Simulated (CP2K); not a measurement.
# TiAs (P6_3/mmc) in CP2K: equation of state

Aim: energy against volume of TiAs in PBE, for its equilibrium volume and stiffness.

All numbers are computed with CP2K 2026.2; they aren't measurements. Logs are shortened: lines on timing, memory, paths and dates and some standing lists are left out, and cuts for length are marked.

## 1. Starting point

Symmetry: P6_3/mmc, No. 194, hexagonal system. The conventional cell has a = 3.680 Å, b = 3.680 Å, c = 6.024 Å, α = 90.00°, β = 90.00°, γ = 120.00°. As (site symmetry -6m2) is surrounded by 6 Ti at 2.60 Å. Around Ti (site symmetry -3m) lie 6 As at 2.60 Å.

The cell is a database's computed one.

## 2. Single point, PBE, 17.66 Å³/atom

tias_eos.inp reads:

```
&GLOBAL
  PROJECT tias_eos
  RUN_TYPE ENERGY_FORCE
  PRINT_LEVEL LOW
&END GLOBAL
&FORCE_EVAL
  METHOD QS
  STRESS_TENSOR ANALYTICAL
  &DFT
    BASIS_SET_FILE_NAME BASIS_MOLOPT_UZH
    POTENTIAL_FILE_NAME POTENTIAL_UZH
    &MGRID
      CUTOFF 450
      REL_CUTOFF 60
      NGRIDS 4
    &END MGRID
    &QS
      METHOD GPW
      EPS_DEFAULT 1.0E-10
    &END QS
    &KPOINTS
      SCHEME MONKHORST-PACK 8 8 5
      GAMMA_CENTERED T
      SYMMETRY T
      SYMMETRY_BACKEND SPGLIB
    &END KPOINTS
    &SCF
      SCF_GUESS ATOMIC
      EPS_SCF 1.0E-6
      MAX_SCF 100
      ADDED_MOS 20
      CHOLESKY OFF
      EPS_EIGVAL 1.0E-7
      &DIAGONALIZATION ON
        ALGORITHM STANDARD
      &END DIAGONALIZATION
      &MIXING ON
        METHOD BROYDEN_MIXING
        ALPHA 0.4
        BETA 1.5
        NBUFFER 8
      &END MIXING
      &SMEAR ON
        METHOD FERMI_DIRAC
        ELECTRONIC_TEMPERATURE [K] 580.226
      &END SMEAR
    &END SCF
    &XC
      &XC_FUNCTIONAL PBE
      &END XC_FUNCTIONAL
    &END XC
    &PRINT
      &KPOINTS ON
      &END KPOINTS
      &MULLIKEN ON
        &EACH
          QS_SCF 0
          GEO_OPT 0
          CELL_OPT 0
          MD 0
        &END EACH
        ADD_LAST NUMERIC
      &END MULLIKEN
      &MO ON
        ENERGIES T
        OCCUPATION_NUMBERS T
        &EACH
          QS_SCF 0
          GEO_OPT 0
          CELL_OPT 0
          MD 0
        &END EACH
        ADD_LAST NUMERIC
      &END MO
    &END PRINT
  &END DFT
  &SUBSYS
    &CELL
      A 3.6801875022 0.0000000000 0.0000000000
      B -1.8400937511 3.1871358676 0.0000000000
      C 0.0000000000 0.0000000000 6.0236670400
      PERIODIC XYZ
    &END CELL
    &COORD
      SCALED
      As  0.3333333333 0.6666666667 0.2500000000
      As  0.6666666667 0.3333333333 0.7500000000
      Ti  0.0000000000 0.0000000000 0.0000000000
      Ti  0.0000000000 0.0000000000 0.5000000000
    &END COORD
    &KIND As
      BASIS_SET TZVP-MOLOPT-PBE-GTH-q5
      POTENTIAL GTH-PBE-q5
    &END KIND
    &KIND Ti
      BASIS_SET TZVP-MOLOPT-PBE-GTH-q12
      POTENTIAL GTH-PBE-q12
    &END KIND
    &PRINT
      &ATOMIC_COORDINATES ON
      &END ATOMIC_COORDINATES
      &CELL ON
      &END CELL
    &END PRINT
  &END SUBSYS
  &PRINT
    &FORCES ON
    &END FORCES
    &STRESS_TENSOR ON
    &END STRESS_TENSOR
  &END PRINT
&END FORCE_EVAL
```

Potentials or basis: POTENTIAL_UZH As GTH-PBE-q5, Ti GTH-PBE-q12; TZVP-MOLOPT-PBE-GTH basis.

Run with:

```console
$ OMP_NUM_THREADS=1 cp2k.psmp -i tias_eos.inp -o tias_eos.out
```

tias_eos.out:

```text

 CP2K| version string:                                       CP2K version 2026.2
 CP2K| Input file name                                              tias_eos.inp

 GLOBAL| Force Environment number                                              1
 GLOBAL| Basis set file name                                    BASIS_MOLOPT_UZH
 GLOBAL| Potential file name                                       POTENTIAL_UZH
 GLOBAL| MM Potential file name                                     MM_POTENTIAL
 GLOBAL| Coordinate file name                                      __STD_INPUT__
 GLOBAL| Method name                                                        CP2K
 GLOBAL| Project name                                                   tias_eos
 GLOBAL| Run type                                                   ENERGY_FORCE
 GLOBAL| FFT library                                                       FFTW3
[... 6 lines left out ...]
 GLOBAL| Total number of message passing processes                             1
 GLOBAL| Number of threads for this process                                    1
 GLOBAL| CPU model name                          Intel(R) Xeon(R) Platinum 8488C

 CELL| Volume [angstrom^3]:                                            70.653142
 CELL| Vector a [angstrom]:       3.680     0.000     0.000   |a| =     3.680188
 CELL| Vector b [angstrom]:      -1.840     3.187     0.000   |b| =     3.680188
 CELL| Vector c [angstrom]:       0.000     0.000     6.024   |c| =     6.023667
 CELL| Angle (b,c), alpha [degree]:                                    90.000000
 CELL| Angle (a,c), beta  [degree]:                                    90.000000
 CELL| Angle (a,b), gamma [degree]:                                   120.000000
 CELL| Numerically orthorhombic:                                              NO
 CELL| Periodicity                                                           XYZ

 CELL_REF| Volume [angstrom^3]:                                        70.653142
 CELL_REF| Vector a [angstrom     3.680     0.000     0.000   |a| =     3.680188
 CELL_REF| Vector b [angstrom    -1.840     3.187     0.000   |b| =     3.680188
 CELL_REF| Vector c [angstrom     0.000     0.000     6.024   |c| =     6.023667
 CELL_REF| Angle (b,c), alpha [degree]:                                90.000000
 CELL_REF| Angle (a,c), beta  [degree]:                                90.000000
 CELL_REF| Angle (a,b), gamma [degree]:                               120.000000
 CELL_REF| Numerically orthorhombic:                                          NO
 CELL_REF| Periodicity                                                       XYZ

[... 9 lines left out ...]

  Total number of            - Atomic kinds:                                   2
                             - Atoms:                                          4
                             - Shell sets:                                     4
                             - Shells:                                        36
                             - Primitive Cartesian functions:                 20
                             - Cartesian basis functions:                    118
                             - Spherical basis functions:                    104

  Maximum angular momentum of- Orbital basis functions:                        3
                             - Local part of the GTH pseudopotential:          2
                             - Non-local part of the GTH pseudopotential:      4

 MODULE QUICKSTEP: ATOMIC COORDINATES IN ANGSTROM

   Atom Kind Element         X             Y             Z       Z(eff)     Mass
      1    1 As   33     -0.000000      2.124757      1.505917   5.0000  74.9216
      2    1 As   33      1.840094      1.062379      4.517750   5.0000  74.9216
      3    2 Ti   22      0.000000      0.000000      0.000000  12.0000  47.8670
      4    2 Ti   22      0.000000      0.000000      3.011834  12.0000  47.8670

 SCF PARAMETERS         Density guess:                                    ATOMIC
                        --------------------------------------------------------
                        max_scf:                                             100
[... 7 lines left out ...]
                        --------------------------------------------------------
                        level_shift [a.u.]:                             0.000000
                        added MOs                                        20    0
                        --------------------------------------------------------
                        Mixing method:                            BROYDEN_MIXING
                                                charge density mixing in g-space
                        --------------------------------------------------------
                        Smear method:                                FERMI_DIRAC
                        Electronic temperature [K]:                        580.2
[... 33 lines left out ...]
 Number of molecular orbitals:                                                37

 Number of orbital functions:                                                104
 Number of independent orbital functions:                                    104

 SCF WAVEFUNCTION OPTIMIZATION

  Step     Update method      Time    Convergence         Total energy    Change
  ------------------------------------------------------------------------------
     1 NoMix/Diag. 0.40E+00   10.4     1.05825470      -129.7037324913 -1.30E+02
     2 Broy./Diag. 0.40E+00   11.0     0.06808705      -130.3196613814 -6.16E-01
     3 Broy./Diag. 0.40E+00   15.0     0.03471978      -129.2472709082  1.07E+00
     4 Broy./Diag. 0.40E+00   15.1     0.02196194      -128.8392468973  4.08E-01
     5 Broy./Diag. 0.40E+00   13.7     0.00470351      -128.9150539568 -7.58E-02
     6 Broy./Diag. 0.40E+00    9.6     0.00890754      -128.8478107570  6.72E-02
     7 Broy./Diag. 0.40E+00    7.8     0.00183861      -128.8831404224 -3.53E-02
     8 Broy./Diag. 0.40E+00    8.4     0.00105847      -128.8754806427  7.66E-03
     9 Broy./Diag. 0.40E+00    8.6     0.00028297      -128.8854183376 -9.94E-03
    10 Broy./Diag. 0.40E+00    7.7     0.00003809      -128.8862470396 -8.29E-04
    11 Broy./Diag. 0.40E+00    7.6     0.00005328      -128.8872458999 -9.99E-04
    12 Broy./Diag. 0.40E+00    7.2     0.00000767      -128.8872317809  1.41E-05
    13 Broy./Diag. 0.40E+00    7.4     0.00000897      -128.8871935445  3.82E-05
    14 Broy./Diag. 0.40E+00    7.9     0.00000071      -128.8871879857  5.56E-06

  *** SCF run converged in    14 steps ***

  Electronic density on regular grids:        -33.9999999980        0.0000000020
  Core density on regular grids:               33.9999999967       -0.0000000033
  Total charge density on r-space grids:       -0.0000000014
  Total charge density g-space grids:          -0.0000000014

  Overlap energy of the core charge distribution:               0.00000000000346
  Self energy of the core charge distribution:               -240.34651924712810
  Core Hamiltonian energy:                                     60.53282488947301
  Hartree energy:                                              68.87166901346347
  Exchange-correlation energy:                                -17.94386084641401
  Electronic entropic energy:                                  -0.00130179495941
  Fermi energy:                                                 0.34086139438549

  Total energy:                                              -128.88718798570838
  Total energy (extrapolated to T->0):                       -128.88653708822866

 MO| EIGENVALUES AND OCCUPATION NUMBERS FOR K POINT 1
 MO|
 MO|  Index      Eigenvalue [a.u.]        Eigenvalue [eV]             Occupation
 MO|      1              -1.765882             -48.052081               2.000000
 MO|      2              -1.765562             -48.043385               2.000000
 MO|      3              -0.897777             -24.429747               2.000000
 MO|      4              -0.897326             -24.417481               2.000000
 MO|      5              -0.897158             -24.412899               2.000000
 MO|      6              -0.896736             -24.401433               2.000000
[... 588 lines left out ...]
 MO|     36               0.903194              24.577147               0.000000
 MO|     37               0.975425              26.542676               0.000000
 MO| Sum:                                                              33.834102
 MO| E(Fermi):            0.340861 a.u.          9.275310 eV

 [... the levels of further k-points ...]

 !-----------------------------------------------------------------------------!
                     Mulliken Population Analysis

 #  Atom  Element  Kind  Atomic population                           Net charge
       1     As       1          5.017933                             -0.017933
       2     As       1          5.017932                             -0.017932
       3     Ti       2         11.982069                              0.017931
       4     Ti       2         11.982066                              0.017934
 # Total charge                             34.000000                  0.000000

 !-----------------------------------------------------------------------------!

 ENERGY| Total FORCE_EVAL ( QS ) energy [hartree]           -128.887190559364711

 FORCES| Atomic forces [hartree/bohr]
 FORCES|   Atom     x               y               z               |f|
 FORCES|      1  2.21716834E-08 -1.68828753E-08 -1.22663993E-09   2.78947965E-08
 FORCES|      2 -2.24631974E-08  1.74180754E-08 -8.25715663E-09   2.96000883E-08
 FORCES|      3  3.31103495E-10  5.97199627E-10  5.25510804E-09   5.29928650E-09
 FORCES|      4 -3.85673113E-11 -1.13416501E-09  4.26017724E-09   4.40873314E-09
 FORCES| Sum     1.02214084E-12 -1.76529169E-12  3.14887181E-11
 FORCES| Total atomic force                                       3.15547206E-11

 STRESS| Analytical stress tensor [bar]
 STRESS|                        x                   y                   z
 STRESS|      x        1.28172287031E+04   1.25782378873E+01  -8.90791287403E-05
 STRESS|      y        1.25782378873E+01   1.28316477864E+04   5.15946407132E-03
 STRESS|      z       -8.90791287403E-05   5.15946407132E-03   3.09386877520E+04
 STRESS| 1/3 Trace                                             1.88625214139E+04
 STRESS| Determinant                                           5.08836240870E+12

 STRESS| Eigenvectors and eigenvalues of the analytical stress tensor [bar]
 STRESS|                        1                   2                   3
 STRESS| Eigenvalues   1.28099403291E+04   1.28389361605E+04   3.09386877520E+04
 STRESS|      x           0.865240212785      0.501357531288     -0.000000004718
 STRESS|      y          -0.501357531288      0.865240212785      0.000000284939
 STRESS|      z           0.000000146939     -0.000000244175      1.000000000000
```

It used 89 s of CPU time on 1 thread of Intel(R) Xeon(R) Platinum 8488C (Sapphire Rapids) (shared host), which was overloaded at the time.

Results:

```yaml
Free_energy: -3507.1988 eV
Pressure: 1.9 GPa
Band_gap_on_the_k_mesh: none (metal or under the smearing width)
Mulliken_charges: As -0.02; Ti +0.02 e
```

Caveat: Mulliken charges move with the basis; the basis of atomic orbitals isn't converged, which shifts pressures, moduli and gaps.

## 3. Single point, PBE, 17.31 Å³/atom (volume scaled by 0.98)

Edit tias_eos.inp of step 2 so:

```diff
@@ -11,2 +11,3 @@
     POTENTIAL_FILE_NAME POTENTIAL_UZH
+    WFN_RESTART_FILE_NAME previous-RESTART.kp
     &MGRID
@@ -27,3 +28,3 @@
     &SCF
-      SCF_GUESS ATOMIC
+      SCF_GUESS RESTART
       EPS_SCF 1.0E-6
@@ -78,5 +79,5 @@
     &CELL
-      A 3.6801875022 0.0000000000 0.0000000000
-      B -1.8400937511 3.1871358676 0.0000000000
-      C 0.0000000000 0.0000000000 6.0236670400
+      A 3.6554875130 0.0000000000 0.0000000000
+      B -1.8277437565 3.1657450495 0.0000000000
+      C 0.0000000000 0.0000000000 5.9832385263
       PERIODIC XYZ
```

Potentials or basis: POTENTIAL_UZH As GTH-PBE-q5, Ti GTH-PBE-q12; TZVP-MOLOPT-PBE-GTH basis.

Run with:

```console
$ OMP_NUM_THREADS=1 cp2k.psmp -i tias_eos.inp -o tias_eos.out
```

Wall time 1.7 min (1 thread of Intel Xeon Platinum 8488C (Sapphire Rapids), shared host); peak memory 0.45 GiB.

It converged, with:

```yaml
Free_energy: -3507.1708 eV
Pressure: 4.5 GPa
Band_gap_on_the_k_mesh: none (metal or under the smearing width)
Mulliken_charges: As -0.01; Ti +0.01 e
```

Caveat: Mulliken charges move with the basis; the basis of atomic orbitals isn't converged, which shifts pressures, moduli and gaps.

## 4. Single point, PBE, 18.02 Å³/atom (volume scaled by 1.02)

Edit tias_eos.inp of step 3 so:

```diff
@@ -79,5 +79,5 @@
     &CELL
-      A 3.6554875130 0.0000000000 0.0000000000
-      B -1.8277437565 3.1657450495 0.0000000000
-      C 0.0000000000 0.0000000000 5.9832385263
+      A 3.7045603152 0.0000000000 0.0000000000
+      B -1.8522801576 3.2082433428 0.0000000000
+      C 0.0000000000 0.0000000000 6.0635600373
       PERIODIC XYZ
```

Run with:

```console
$ OMP_NUM_THREADS=1 cp2k.psmp -i tias_eos.inp -o tias_eos.out
```

It used 58 s of CPU time on 1 thread of Intel(R) Xeon(R) Platinum 8488C (Sapphire Rapids), with other jobs on the host, which was overloaded at the time.

Results (log left out):

```
Free energy            : -3507.2048 eV
Pressure               : -0.5 GPa
Band gap on the k mesh : none (metal or under the smearing width)
Mulliken charges       : As -0.03; Ti +0.03 e
```

Caveat: Mulliken charges move with the basis; the basis of atomic orbitals isn't converged, which shifts pressures, moduli and gaps.

## 5. Single point, PBE, 16.96 Å³/atom (volume scaled by 0.96)

Edit tias_eos.inp of step 4 so:

```diff
@@ -79,5 +79,5 @@
     &CELL
-      A 3.7045603152 0.0000000000 0.0000000000
-      B -1.8522801576 3.2082433428 0.0000000000
-      C 0.0000000000 0.0000000000 6.0635600373
+      A 3.6304491415 0.0000000000 0.0000000000
+      B -1.8152245707 3.1440611837 0.0000000000
+      C 0.0000000000 0.0000000000 5.9422561543
       PERIODIC XYZ
```

Run with:

```console
$ OMP_NUM_THREADS=1 cp2k.psmp -i tias_eos.inp -o tias_eos.out
```

It used 68 s of CPU time on 1 thread of Intel(R) Xeon(R) Platinum 8488C (Sapphire Rapids), with other jobs on the host, which was overloaded at the time.

Results (log left out):

* Free energy: -3507.1179 eV
* Pressure: 7.4 GPa
* Band gap on the k mesh: none (metal or under the smearing width)

Caveat: Mulliken charges move with the basis; the basis of atomic orbitals isn't converged, which shifts pressures, moduli and gaps.

## 6. Single point, PBE, 18.37 Å³/atom (volume scaled by 1.04)

Edit tias_eos.inp of step 5 so:

```diff
@@ -79,5 +79,5 @@
     &CELL
-      A 3.6304491415 0.0000000000 0.0000000000
-      B -1.8152245707 3.1440611837 0.0000000000
-      C 0.0000000000 0.0000000000 5.9422561543
+      A 3.7286165757 0.0000000000 0.0000000000
+      B -1.8643082878 3.2290766755 0.0000000000
+      C 0.0000000000 0.0000000000 6.1029349071
       PERIODIC XYZ
```

Potentials or basis: POTENTIAL_UZH As GTH-PBE-q5, Ti GTH-PBE-q12; TZVP-MOLOPT-PBE-GTH basis.

Run with:

```console
$ OMP_NUM_THREADS=1 cp2k.psmp -i tias_eos.inp -o tias_eos.out
```

It took 2.9 min on 1 thread of Intel Xeon Platinum 8488C (Sapphire Rapids), shared host; peak memory 0.45 GiB.

It converged, with:

```
Free energy            : -3507.1910 eV
Pressure               : -2.6 GPa
Band gap on the k mesh : none (metal or under the smearing width)
Mulliken charges       : As -0.04; Ti +0.04 e
```

Caveat: Mulliken charges move with the basis; the basis of atomic orbitals isn't converged, which shifts pressures, moduli and gaps.

## 7. Single point, PBE, 16.60 Å³/atom (volume scaled by 0.94)

Edit tias_eos.inp of step 6 so:

```diff
@@ -79,5 +79,5 @@
     &CELL
-      A 3.7286165757 0.0000000000 0.0000000000
-      B -1.8643082878 3.2290766755 0.0000000000
-      C 0.0000000000 0.0000000000 6.1029349071
+      A 3.6050605546 0.0000000000 0.0000000000
+      B -1.8025302773 3.1220740225 0.0000000000
+      C 0.0000000000 0.0000000000 5.9007005559
       PERIODIC XYZ
```

Run with:

```console
$ OMP_NUM_THREADS=1 cp2k.psmp -i tias_eos.inp -o tias_eos.out
```

Wall time 2.1 min (1 thread of Intel Xeon Platinum 8488C (Sapphire Rapids), shared host); peak memory 0.46 GiB.

The run converged. Its results:

| Item | Value |
| --- | --- |
| Free energy | -3507.0384 eV |
| Pressure | 10.7 GPa |
| Band gap on the k mesh | none (metal or under the smearing width) |
| Mulliken charges | As +0.02; Ti -0.02 e |

Caveat: Mulliken charges move with the basis; the basis of atomic orbitals isn't converged, which shifts pressures, moduli and gaps.

## 8. Single point, PBE, 18.72 Å³/atom (volume scaled by 1.06)

Edit tias_eos.inp of step 7 so:

```diff
@@ -79,5 +79,5 @@
     &CELL
-      A 3.6050605546 0.0000000000 0.0000000000
-      B -1.8025302773 3.1220740225 0.0000000000
-      C 0.0000000000 0.0000000000 5.9007005559
+      A 3.7523663662 0.0000000000 0.0000000000
+      B -1.8761831831 3.2496445974 0.0000000000
+      C 0.0000000000 0.0000000000 6.1418081520
       PERIODIC XYZ
```

Run with:

```console
$ OMP_NUM_THREADS=1 cp2k.psmp -i tias_eos.inp -o tias_eos.out
```

It took 1.8 min on 1 thread of Intel Xeon Platinum 8488C (Sapphire Rapids), shared host; peak memory 0.45 GiB.

The run converged. Its results:

```yaml
Free_energy: -3507.1593 eV
Pressure: -4.5 GPa
Band_gap_on_the_k_mesh: none (metal or under the smearing width)
Mulliken_charges: As -0.05; Ti +0.05 e
```

Caveat: Mulliken charges move with the basis; the basis of atomic orbitals isn't converged, which shifts pressures, moduli and gaps.

## 9. Equation of state, PBE

Potentials or basis: POTENTIAL_UZH As GTH-PBE-q5, Ti GTH-PBE-q12; TZVP-MOLOPT-PBE-GTH basis.

No new run: the results of the series are fitted here.

Results:

| Quantity | Value |
| --- | --- |
| Equilibrium volume | 17.94 Å³/atom |
| Bulk modulus at fixed shape and positions | 117 GPa |
| Pressure derivative of the bulk modulus | 4.2 |

Energy against volume, from the lowest point:
| volume (Å³/atom) | energy (meV/atom) |
| --- | --- |
| 16.603 | 41.60 |
| 16.957 | 21.72 |
| 17.310 | 8.51 |
| 17.663 | 1.50 |
| 18.017 | 0.00 |
| 18.370 | 3.46 |
| 18.723 | 11.39 |

Caveat: the cell was scaled at fixed shape and fractional positions, which overstates the stiffness of a crystal with free parameters, most of all of layers and chains; the basis of atomic orbitals isn't converged, which shifts pressures, moduli and gaps.
